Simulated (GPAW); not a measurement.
**Moving the functional in TiP**

```xyz
4
Lattice="4.2339 0.0000 0.0000 -2.1170 3.6667 0.0000 0.0000 0.0000 4.8709" Properties=species:S:1:pos:R:3 pbc="T T T"
Ti    0.0000    2.4444    1.2177
Ti    2.1170    1.2222    3.6532
P     2.1170    1.2222    1.2177
P     0.0000    2.4444    3.6532
```

The cell comes from a database or a generator and needn't be the stable form of this composition.

Kept alike: task band structure; k mesh 6 × 6 × 5; occupations fermi-dirac, width 0.05 eV; no spin polarisation. Program: GPAW, potentials by row: the program's PAW data sets (release 1.2.1) made for this functional (LDA); PAW data sets generated for this functional (PBEsol); GPAW PAW data sets (gpaw-data 1.2.1) (r2SCAN on files made for PBE), cutoff 600 eV. The mesh is that of the run's cell of 4 atoms. No spin-orbit coupling.

| functional | pressure (GPa) |
| --- | --- |
| LDA | -6.27 |
| PBEsol | -3.52 |
| r2SCAN | -0.76 |

Pressure is positive in compression; the values hold the error of the finite cutoff, so their zero can differ a little from the energy's minimum. For a metal such a mesh leaves the last digits unconverged.

The pressure runs from -6.27 (LDA) to -0.76 GPa (r2SCAN). A positive pressure means that the functional's own cell is larger than the one given, a negative one that it is smaller.

Wall-clock times with 4 atoms in the input: LDA band structure, 68 s on one thread of AMD EPYC 7R13 (Zen 3); PBEsol band structure, 75 s on one thread of AMD EPYC 7R13 (Zen 3); r2SCAN band structure, 5.8 min on one thread of Arm Neoverse V1. Each time covers all that its run computed. The hosts were shared with other jobs.
